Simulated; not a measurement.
## HO: no result

We look at HO: an experimental structure (space group P4_12_12), with 16 atoms per cell. Source: COD entry 1008189; it may be a high-temperature, high-pressure or metastable form.

Level of theory: DFT, PBE, PAW, plane waves, scalar-relativistic.

```yaml
crystal:
  lattice:
    - [4.06, 0.0, 0.0]
    - [0.0, 4.06, 0.0]
    - [0.0, 0.0, 8.0]
  atoms:
    - { symbol: O, position: [0.0731, 0.167, 0.2213] }
    - { symbol: O, position: [0.333, 0.5731, 0.4713] }
    - { symbol: O, position: [0.9269, 0.833, 0.7213] }
    - { symbol: O, position: [0.667, 0.4269, 0.9713] }
    - { symbol: O, position: [0.5731, 0.333, 0.5287] }
    - { symbol: O, position: [0.833, 0.9269, 0.2787] }
    - { symbol: O, position: [0.4269, 0.667, 0.0287] }
    - { symbol: O, position: [0.167, 0.0731, 0.7787] }
    - { symbol: H, position: [0.9527, 0.2838, 0.1317] }
    - { symbol: H, position: [0.2162, 0.4527, 0.3817] }
    - { symbol: H, position: [0.0473, 0.7162, 0.6317] }
    - { symbol: H, position: [0.7838, 0.5473, 0.8817] }
    - { symbol: H, position: [0.4527, 0.2162, 0.6183] }
    - { symbol: H, position: [0.7162, 0.0473, 0.3683] }
    - { symbol: H, position: [0.5473, 0.7838, 0.1183] }
    - { symbol: H, position: [0.2838, 0.9527, 0.8683] }
hamiltonian:
  xc: pbe
  pseudopotentials: { kind: paw }
basis:
  ecutwfc: 420
kpoints:
  mp_grid: { grid: [4, 4, 2] }
scf:
  occupations: { method: fermi_dirac, width: 0.05 }
  lower_state_search: "off"
  algorithm: density_mixing
  max_iter: 60
  mixing: { algorithm: anderson, ndim: 1, beta: 0.05, preconditioner: none }
output:
  forces: true
  stress: true
```

The starting density is a sum of atomic densities corrected by a trained network, so it is already close to self-consistency.

Gaps of semilocal functionals run low against measured ones.

Command:
```sh
dft run input.yaml --threads 2 --pin off --max-ram 5120MiB --backend cpu --events-out ev --progress --plain --runs-dir out
```

Time: 7.5 s on 2 threads of Arm Neoverse V2 (shared host), peak memory 0.31 GiB.

```
SCF iter   1: F=—  HF=-4654.951869 eV  |F-HF|=—  |Δ(HF+E_count)|=         —  Δρ=6.10e-3  dr2=1.60e-2  ethr=1.77e-3  ⟨swp⟩=5.9  Hψ=2213  notcnv=0  defer=23
SCF iter   2: F=—  HF=-4654.952142 eV  |F-HF|=—  |Δ(HF+E_count)|=   2.73e-4  Δρ=5.65e-3  dr2=1.37e-2  ethr=2.85e-5  ⟨swp⟩=1.6  Hψ=724  notcnv=0  defer=62
SCF iter   3: F=—  HF=-4654.953695 eV  |F-HF|=—  |Δ(HF+E_count)|=   1.55e-3  Δρ=5.34e-3  dr2=1.21e-2  ethr=2.44e-5  ⟨swp⟩=1.0  Hψ=389  notcnv=0
automatic band count: iteration 3 solves 36 bands in place of 44: the levels show a gap, and the empty bands left out lie too high to hold charge; the band table lists the bands solved (type scf.n_extra_bands for more)
SCF iter   4: F=—  HF=-4654.950729 eV  |F-HF|=—  |Δ(HF+E_count)|=   2.97e-3  Δρ=5.02e-3  dr2=1.07e-2  ethr=2.16e-5  ⟨swp⟩=1.0  Hψ=389  notcnv=0
SCF iter   5: F=—  HF=-4654.950854 eV  |F-HF|=—  |Δ(HF+E_count)|=   1.24e-4  Δρ=4.75e-3  dr2=9.47e-3  ethr=1.91e-5  ⟨swp⟩=1.0  Hψ=389  notcnv=0
SCF iter   6: F=—  HF=-4654.951374 eV  |F-HF|=—  |Δ(HF+E_count)|=   5.20e-4  Δρ=4.47e-3  dr2=8.37e-3  ethr=1.69e-5  ⟨swp⟩=1.0  Hψ=389  notcnv=0
[... 47 iterations left out ...]
SCF iter  54: F=—  HF=-4654.947578 eV  |F-HF|=—  |Δ(HF+E_count)|=   4.09e-7  Δρ=3.06e-4  dr2=3.52e-5  ethr=7.01e-8  ⟨swp⟩=1.0  Hψ=389  notcnv=0
SCF iter  55: F=—  HF=-4654.947578 eV  |F-HF|=—  |Δ(HF+E_count)|=   3.45e-7  Δρ=2.90e-4  dr2=3.16e-5  ethr=6.29e-8  ⟨swp⟩=1.1  Hψ=390  notcnv=0
SCF iter  56: F=—  HF=-4654.947578 eV  |F-HF|=—  |Δ(HF+E_count)|=   2.82e-7  Δρ=2.74e-4  dr2=2.84e-5  ethr=5.64e-8  ⟨swp⟩=1.0  Hψ=389  notcnv=0
SCF iter  57: F=—  HF=-4654.947578 eV  |F-HF|=—  |Δ(HF+E_count)|=   2.32e-7  Δρ=2.60e-4  dr2=2.55e-5  ethr=5.06e-8  ⟨swp⟩=1.0  Hψ=389  notcnv=0
SCF iter  58: F=—  HF=-4654.947577 eV  |F-HF|=—  |Δ(HF+E_count)|=   2.10e-7  Δρ=2.47e-4  dr2=2.29e-5  ethr=4.55e-8  ⟨swp⟩=1.1  Hψ=871  notcnv=0
SCF iter  59: F=—  HF=-4654.947577 eV  |F-HF|=—  |Δ(HF+E_count)|=   1.47e-7  Δρ=2.34e-4  dr2=2.05e-5  ethr=4.08e-8  ⟨swp⟩=1.0  Hψ=869  notcnv=0
SCF iter  60: F=—  HF=-4654.947577 eV  |F-HF|=—  |Δ(HF+E_count)|=   1.10e-7  Δρ=2.22e-4  dr2=1.84e-5  ethr=3.67e-8  ⟨swp⟩=1.0  Hψ=1488  notcnv=0
did not converge after 60 iterations: dr2 = 1.84e-5 (threshold 1.00e-7), under the density mixer `anderson` [...]
```

Problem. Diagnose the failure and say what to change.

Solution. The residual is still falling at the end, but too slowly: by 2.9 decades in 60 iterations (from 1.6e-02 to 1.8e-05 eV); the run has run out of iterations. The setting at fault is “linear mixing, β 0.05, no preconditioner”: with the default settings (MSR1 mixing, preconditioner Resta) the same cell converges in 6 iterations, with a gap of 4.85 eV on the k-mesh. With simple mixing and a small β each step removes only a small part of the error. Changes that cure it: mixing history raised to 8 (10 iterations); iteration limit raised to 200 (111 iterations). No help: Kerker preconditioner added (still too slow, last residual 2e-04 eV).
